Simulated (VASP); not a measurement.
# MgPd3 (Pm-3m) in VASP: a series of runs

One crystal, MgPd3, is run at these levels: PBE; tasks: single point, relaxation of cell and atoms.

All numbers are computed with VASP 6.6.1; they aren't measurements. Logs are shortened: lines on timing, memory, paths and dates and some standing lists are left out, and cuts for length are marked.

## 1. The structure

It takes space group Pm-3m (No. 221, cubic). Conventional cell: a = 3.970 Å, b = 3.970 Å, c = 3.970 Å, α = 90.00°, β = 90.00°, γ = 90.00°. Around Mg (site symmetry m-3m) lie 12 Pd at 2.81 Å. Pd (site symmetry 4/mmm) has 4 Mg at 2.81 Å and 8 Pd at 2.81 Å as nearest neighbours.

The cell comes from a database or a generator and needn't be the stable form of this composition.

## 2. Single point, PBE

Input file INCAR:

```
SYSTEM = MgPd3
PREC = Accurate ; ENCUT = 520
EDIFF = 1E-6 ; ISMEAR = 0
SIGMA = 0.1 ; LREAL = .FALSE.
LASPH = .TRUE. ; NELM = 100
ALGO = Normal ; ISIF = 2
LWAVE = .FALSE. ; LCHARG = .FALSE.
GGA = PE ; NBANDS = 24
```

Input file KPOINTS:

```
regular mesh
0
G
  10 10 10
  0 0 0
```

Input file POSCAR:

```
MgPd3
1.0
    3.9699961708      0.0000000000      0.0000000000
    0.0000000000      3.9699961708      0.0000000000
    0.0000000000      0.0000000000      3.9699961708
Mg Pd
1 3
Direct
    0.0000000000      0.0000000000      0.0000000000
    0.0000000000      0.5000000000      0.5000000000
    0.5000000000      0.5000000000      0.0000000000
    0.5000000000      0.0000000000      0.5000000000
```

Potentials or basis: VASP PAW PBE potentials, release 64 (Mg, Pd).

Started as:

```bash
> cat potpaw_PBE.64/Mg/POTCAR potpaw_PBE.64/Pd/POTCAR > POTCAR
> mpirun -np 1 vasp_std > vasp.out
```

OUTCAR:

```text
SYSTEM = MgPd3
   PREC = Accurate
   ENCUT = 520
   EDIFF = 1E-6
   ISMEAR = 0
   LREAL = .FALSE.
   LASPH = .TRUE.
   NELM = 100
   ISIF = 2
   GGA = PE

 ion  position               nearest neighbor table
   1  0.000  0.000  0.000-   2 2.81   3 2.81   4 2.81   2 2.81   4 2.81   2 2.81   3 2.81   2 2.81
                             3 2.81   4 2.81   4 2.81   3 2.81
   2  0.000  0.500  0.500-   1 2.81   3 2.81   4 2.81   1 2.81   3 2.81   1 2.81   4 2.81   1 2.81
                             3 2.81   4 2.81   3 2.81   4 2.81
   3  0.500  0.500  0.000-   1 2.81   2 2.81   4 2.81   2 2.81   4 2.81   1 2.81   4 2.81   4 2.81
                             1 2.81   2 2.81   2 2.81   1 2.81
   4  0.500  0.000  0.500-   1 2.81   2 2.81   3 2.81   1 2.81   3 2.81   2 2.81   3 2.81   3 2.81
                             1 2.81   2 2.81   1 2.81   2 2.81

  LATTYP: Found a simple cubic cell.
 ALAT       =     3.9699961708

  Lattice vectors:

 A1 = (   3.9699961708,   0.0000000000,   0.0000000000)
 A2 = (   0.0000000000,   3.9699961708,   0.0000000000)
 A3 = (   0.0000000000,   0.0000000000,   3.9699961708)

Analysis of symmetry for initial positions (statically):
=====================================================================
 Subroutine PRICEL returns:
 Original cell was already a primitive cell.

 Routine SETGRP: Setting up the symmetry group for a
 simple cubic supercell.

 Subroutine GETGRP returns: Found 48 space group operations
 (whereof 48 operations were pure point group operations)
 out of a pool of 48 trial point group operations.

The static configuration has the point symmetry O_h .

Analysis of symmetry for dynamics (positions and initial velocities):
=====================================================================
 Subroutine PRICEL returns:
 Original cell was already a primitive cell.

 Routine SETGRP: Setting up the symmetry group for a
 simple cubic supercell.

 Subroutine GETGRP returns: Found 48 space group operations
 (whereof 48 operations were pure point group operations)
 out of a pool of 48 trial point group operations.

The dynamic configuration has the point symmetry O_h .

 Subroutine INISYM returns: Found 48 space group operations
 (whereof 48 operations are pure point group operations),
 and found     1 'primitive' translations

----------------------------------------------------------------------------------------

                                     Primitive cell

  volume of cell :      62.5706

  direct lattice vectors                    reciprocal lattice vectors
     3.969996171  0.000000000  0.000000000     0.251889412  0.000000000  0.000000000
     0.000000000  3.969996171  0.000000000     0.000000000  0.251889412  0.000000000
     0.000000000  0.000000000  3.969996171     0.000000000  0.000000000  0.251889412

  length of vectors
     3.969996171  3.969996171  3.969996171     0.251889412  0.251889412  0.251889412

  position of ions in fractional coordinates (direct lattice)
     0.000000000  0.000000000  0.000000000
     0.000000000  0.500000000  0.500000000
     0.500000000  0.500000000  0.000000000
     0.500000000  0.000000000  0.500000000

  ion indices of the primitive-cell ions
   primitive index   ion index
                 1           1
                 2           2
                 3           3
                 4           4

----------------------------------------------------------------------------------------

 KPOINTS: regular mesh

Automatic generation of k-mesh.
 Grid dimensions read from file:
 generate k-points for:   10   10   10

 Generating k-lattice:

  Cartesian coordinates                     Fractional coordinates (reciprocal lattice)
     0.025188941  0.000000000  0.000000000     0.100000000  0.000000000  0.000000000
     0.000000000  0.025188941  0.000000000     0.000000000  0.100000000  0.000000000
     0.000000000  0.000000000  0.025188941     0.000000000  0.000000000  0.100000000

  Length of vectors
     0.025188941  0.025188941  0.025188941

  Shift w.r.t. Gamma in fractional coordinates (k-lattice)
     0.000000000  0.000000000  0.000000000

 Subroutine IBZKPT returns following result:
 ===========================================

 Found     56 irreducible k-points:

 Following reciprocal coordinates:
            Coordinates               Weight
  0.000000  0.000000  0.000000      1.000000
  0.100000  0.000000  0.000000      6.000000
  0.200000  0.000000  0.000000      6.000000
  0.300000  0.000000  0.000000      6.000000
  0.400000  0.000000  0.000000      6.000000
  0.500000  0.000000  0.000000      3.000000
[... 16 lines left out ...]
  0.200000  0.100000  0.100000     24.000000
  0.300000  0.100000  0.100000     24.000000
 [... further k-points ...]
   k-points           NKPTS =     56   k-points in BZ     NKDIM =     56   number of bands    NBANDS=     24
   number of dos      NEDOS =    301   number of ions     NIONS =      4
   total plane-waves  NPLWV =  27000
   dimension x,y,z NGX =    30 NGY =   30 NGZ =   30
   dimension x,y,z NGXF=    60 NGYF=   60 NGZF=   60
   ions per type =               1   3
   NGX,Y,Z   is equivalent  to a cutoff of  12.56, 12.56, 12.56 a.u.
   NGXF,Y,Z  is equivalent  to a cutoff of  25.13, 25.13, 25.13 a.u.
 SYSTEM =  MgPd3
   PREC   = accura    normal or accurate (medium, high low for compatibility)
   ISTART =      0    job   : 0-new  1-cont  2-samecut
   ICHARG =      2    charge: 1-file 2-atom 10-const
   ISPIN  =      1    spin polarized calculation?
   LNONCOLLINEAR =      F non collinear calculations
   LSORBIT =      F    spin-orbit coupling
   LASPH  =      T    aspherical Exc in radial PAW
   ENCUT  =  520.0 eV  38.22 Ry    6.18 a.u.   7.38  7.38  7.38*2*pi/ulx,y,z
   NELM   =    100;   NELMIN=  2; NELMDL= -5     # of ELM steps
   EDIFF  = 0.1E-05   stopping-criterion for ELM
   LREAL  =      F    real-space projection
   EDIFFG = 0.1E-04   stopping-criterion for IOM
   NSW    =      0    number of steps for IOM
   IBRION =     -1    ionic relax: 0-MD 1-quasi-New 2-CG
   NFREE  =      0    steps in history (QN), initial steepest desc. (CG)
   ISIF   =      2    stress and relaxation
   ISYM   =      2    0-nonsym 1-usesym 2-fastsym
   POTIM  = 0.5000    time-step for ionic-motion
   TEBEG  =    0.0;   TEEND  =   0.0 temperature during run
   PSTRESS=    0.0 pullay stress
   NELECT =      32.0000    total number of electrons
   NUPDOWN=      -1.0000    fix difference up-down
   EMIN   =  10.00;   EMAX   =-10.00  energy-range for DOS
   EFERMI =   0.00;   METHOD = LEGACY
   ISMEAR =     0;   SIGMA  =   0.10  broadening in eV -4-tet -1-fermi 0-gaus
   EFERMI_NEDOS =   21; number of points for ismear=-14 and -15
   IALGO  =     38    algorithm
   IMIX   =      4    mixing-type and parameters
     AMIX     =   0.40;   BMIX     =  1.00
     AMIX_MAG =   1.60;   BMIX_MAG =  1.00
  volume/ion in A,a.u.               =      15.64       105.56
  Fermi-wavevector in a.u.,A,eV,Ry     =   1.309186  2.474003 23.319956  1.713968
  Thomas-Fermi vector in A             =   2.439802
   LORBIT       =      0    0 simple, 1 ext, 2 COOP (PROOUT), +10 PAW based schemes
   GGA     = PE    functional components
   LHFCALC =     F    Hartree Fock is set to
   AEXX    =    0.0000 exact exchange contribution
   IVDW    =     0    specifies the selected vdW correction
   LEPSILON=     F    determine dielectric tensor
   LRPA    =     F    only Hartree local field effects (RPA)
 non-spin polarized calculation
 Gauss-broadening in eV      SIGMA  =   0.10
  energy-cutoff  :      520.00
  volume of cell :       62.57
 maximum number of plane-waves:      1743
 NGX is ok and might be reduce to    30
   NGX = 15   NGY = 15   NGZ = 15

 number of electron      31.9999987 magnetization

 Free energy of the ion-electron system (eV)
  ---------------------------------------------------
  ext. energy  EPLUGINS =         0.00000000
  ---------------------------------------------------
  free energy    TOTEN  =       -19.06935102 eV

  energy without entropy =      -19.05011726  energy(sigma->0) =      -19.05973414

 E-fermi :   7.7036     XC(G=0): -12.0124

 val. band max:        7.6973027720   @ k =   0.1000   0.0000   0.0000
 cond. band min:       7.7051395040   @ k =   0.3000   0.3000   0.3000
 fundamental gap:      0.0078367320
 Fermi energy:         7.7035834258

 k-point     1 :       0.0000    0.0000    0.0000
  band No.  band energies     occupation
      1       0.6798      2.00000
      2       2.7354      2.00000
      3       3.5945      2.00000
      4       3.5945      2.00000
      5       3.5945      2.00000
      6       3.6656      2.00000
[... 16 lines left out ...]
     23      19.2482      0.00000
     24      19.2482      0.00000

 k-point     2 :       0.1000    0.0000    0.0000
  band No.  band energies     occupation
      1       0.7897      2.00000
      2       2.8010      2.00000
      3       3.6222      2.00000
      4       3.6437      2.00000
      5       3.6437      2.00000
      6       3.6679      2.00000
[... 16 lines left out ...]
     23      19.1094      0.00000
     24      19.1474      0.00000

 k-point     3 :       0.2000    0.0000    0.0000
  band No.  band energies     occupation
      1       1.1122      2.00000
      2       2.9855      2.00000
      3       3.6639      2.00000
      4       3.6993      2.00000
      5       3.7876      2.00000
      6       3.7876      2.00000
[... 16 lines left out ...]
     23      18.3638      0.00000
     24      18.3638      0.00000

 k-point     4 :       0.3000    0.0000    0.0000
  band No.  band energies     occupation
      1       1.6210      2.00000
      2       3.2429      2.00000
      3       3.6188      2.00000
      4       3.8061      2.00000
      5       4.0131      2.00000
      6       4.0131      2.00000
[... 16 lines left out ...]
     23      17.1784      0.00000
     24      18.3184      0.00000

 k-point     5 :       0.4000    0.0000    0.0000
  band No.  band energies     occupation
      1       2.2519      2.00000
      2       3.3512      2.00000
      3       3.5829      2.00000
      4       3.9054      2.00000
      5       4.2783      2.00000
      6       4.2783      2.00000
[... 16 lines left out ...]
     23      15.9515      0.00000
     24      17.7632      0.00000

 k-point     6 :       0.5000    0.0000    0.0000
  band No.  band energies     occupation
      1       2.7598      2.00000
      2       3.0623      2.00000
      3       3.6723      2.00000
      4       3.9475      2.00000
      5       4.4315      2.00000
      6       4.4315      2.00000
[... 16 lines left out ...]
     23      15.7359      0.00000
     24      17.5750      0.00000
[... 379 lines left out ...]
 k-point    21 :       0.5000    0.5000    0.0000
  band No.  band energies     occupation
      1       3.8833      2.00000
      2       3.8916      2.00000
      3       3.8916      2.00000
      4       4.2814      2.00000
      5       4.5164      2.00000
      6       4.6795      2.00000
[... 16 lines left out ...]
     23      18.0350      0.00000
     24      18.7325      0.00000

 k-point    22 :       0.1000    0.1000    0.1000
  band No.  band energies     occupation
      1       1.0050      2.00000
      2       2.9287      2.00000
      3       3.6463      2.00000
      4       3.7301      2.00000
      5       3.7301      2.00000
      6       3.8136      2.00000
[... 16 lines left out ...]
     23      18.3258      0.00000
     24      18.4999      0.00000

 k-point    23 :       0.2000    0.1000    0.1000
  band No.  band energies     occupation
      1       1.3178      2.00000
      2       3.1053      2.00000
      3       3.7118      2.00000
      4       3.7703      2.00000
      5       3.8590      2.00000
      6       3.9248      2.00000
[... 16 lines left out ...]
     23      17.3209      0.00000
     24      18.4864      0.00000

 k-point    24 :       0.3000    0.1000    0.1000
  band No.  band energies     occupation
      1       1.8105      2.00000
      2       3.3516      2.00000
      3       3.7344      2.00000
      4       3.8408      2.00000
      5       4.0789      2.00000
      6       4.0971      2.00000
[... 16 lines left out ...]
     23      17.0305      0.00000
     24      19.1772      0.00000

 [... further k-points ...]

------------------------ aborting loop because EDIFF is reached ----------------------------------------

  FORCE on cell =-STRESS in cart. coord.  units (eV):
  Direction    XX          YY          ZZ          XY          YZ          ZX
  --------------------------------------------------------------------------------------
  -------------------------------------------------------------------------------------
  Total       -0.0995771     -0.0995771     -0.0995771     -0.0000000      0.0000000     -0.0000000
  in kB       -2.5497638     -2.5497638     -2.5497638     -0.0000000      0.0000000     -0.0000000
  external PRESSURE =      -2.5497638 kB  Pullay stress =       0.0000000 kB

 VOLUME and BASIS-vectors are now :
 -----------------------------------------------------------------------------
  energy-cutoff  :      520.00
  volume of cell :       62.57
      direct lattice vectors                 reciprocal lattice vectors
     3.969996171  0.000000000  0.000000000     0.251889412  0.000000000  0.000000000
     0.000000000  3.969996171  0.000000000     0.000000000  0.251889412  0.000000000
     0.000000000  0.000000000  3.969996171     0.000000000  0.000000000  0.251889412

 POSITION                                       TOTAL-FORCE (eV/Angst)
 -----------------------------------------------------------------------------------
      0.00000      0.00000      0.00000         0.000000      0.000000      0.000000
      0.00000      1.98500      1.98500         0.000000      0.000000      0.000000
      1.98500      1.98500      0.00000         0.000000      0.000000      0.000000
      1.98500      0.00000      1.98500         0.000000      0.000000      0.000000
 -----------------------------------------------------------------------------------
    total drift:                                0.000000      0.000000     -0.000000

  FREE ENERGIE OF THE ION-ELECTRON SYSTEM (eV)
  ---------------------------------------------------
  free  energy   TOTEN  =       -19.0693510154 eV

  energy  without entropy=      -19.0501172573  energy(sigma->0) =      -19.05973414
```

Run time: 28 s. Hardware: 1 thread of Intel Xeon 6975P-C (Granite Rapids), shared host; peak memory 0.22 GiB.

Results:

```
Free energy            : -19.0694 eV
Pressure               : -0.3 GPa
Band gap on the k mesh : none (metal or under the smearing width)
```

[end of part 1 of 2]
